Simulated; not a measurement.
All numbers below come from DFT PBE+D3(BJ), scalar-relativistic, plane waves, PAW. All cells share a 420 eV cutoff and Γ-centred k meshes spaced at most about 0.3 Å⁻¹ (about 0.25 or finer for metals, 2π included). No spin polarisation.

Temperature and zero-point effects are left out.

Compare these two cells of MoAs2, each relaxed at this level.

A.

```xyz
6
Lattice="4.5192 -1.6369 0.0000 4.5192 1.6369 0.0000 -3.7449 0.0000 6.7046" Properties=species:S:1:pos:R:3 pbc="T T T"
Mo    6.5300    0.0000    2.0029
Mo   -1.2365    0.0000    4.7017
As    1.1937    0.0000    0.2120
As    4.0998    0.0000    6.4926
As    3.9354    0.0000    2.6289
As    1.3580    0.0000    4.0758
```

B.

```xyz
3
Lattice="1.5586 0.8999 6.4319 -1.5586 0.8999 6.4319 0.0000 -1.7997 6.4319" Properties=species:S:1:pos:R:3 pbc="T T T"
Mo    0.0000    0.0000    0.0000
As    0.0000    0.0000   14.6865
As    0.0000    0.0000    4.6090
```

Question: Which is lower in energy, and by how much?

Answer: A is lower, by 265 meV/atom. A has space group C2/m (No. 12), 16.5 Å³/atom and no gap on its mesh; B has the cadmium chloride type, space group R-3m (No. 166), 18.0 Å³/atom and no gap. Counting As atoms around Mo (those within 1.25 times the shortest such distance or 1.15 times the sum of covalent radii), A has Mo 8 and B has Mo 6. A holds As–As pairs (shortest 2.42 Å); in B the shortest As–As distance is 3.12 Å. In A, around Mo lie 8 As at 2.56–2.72 Å, 1 Mo at 2.98 Å and 2 Mo at 3.27 Å; around As on its first site lie 1 As at 2.42 Å, 3 Mo at 2.56–2.58 Å and 2 As at 2.72 Å; As on its second site has 5 Mo at 2.60–2.72 Å and 3 As at 2.92–2.96 Å. In B, around Mo lie 6 As at 2.56 Å and 6 Mo at 3.12 Å; As is surrounded by 3 Mo at 2.56 Å. Origin: A, reached from a cell as deposited in COD, among other starts; B, invented.

Cells relaxed within their symmetry can be saddle points.
